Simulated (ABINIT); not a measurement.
The system is BeSe.

```
Se Be
1.0
     0.00000    2.53500    2.53500
     2.53500    0.00000    2.53500
     2.53500    2.53500    0.00000
Se Be
1 1
Cartesian
  3.8025 3.8025 3.8025
  0.0000 0.0000 0.0000
```

Base run:

```yaml
Program: ABINIT 10.8.3 (patched build)
Functional: PBE
Potentials_or_basis: JTH PAW PBE v2.0
Cutoff: 517 eV
k_mesh: 9 × 9 × 9
Occupations: fermi-dirac, width 0.05 eV
Spin: no spin polarisation
```

Its results: band gap on the k mesh 2.61 eV, indirect (least direct gap 4.71 eV); pressure 5.4 GPa.

Q: The run is repeated on the same cell with these changes: functional from PBE to PBEsol. What comes out?

A: Band gap on the k mesh 2.46 eV, indirect (least direct gap 4.56 eV); pressure 3.0 GPa.

PBEsol binds more tightly than PBE, so the same cell stands under less pressure.

Caveats: the mesh misses the band edges, which the band path finds closer together; the PAW data sets were made with another functional, which shifts forces and pressure a little (some runs).

Wall time of the runs with 2 atoms in the input: PBE band structure, 29 s; PBEsol band structure, 31 s. They ran on one thread of Arm Neoverse V2. Launch command: `abinit run.abi > log 2>&1`. The times give a sense of scale, and aren't a controlled comparison. The hosts were shared, so the times are rough.
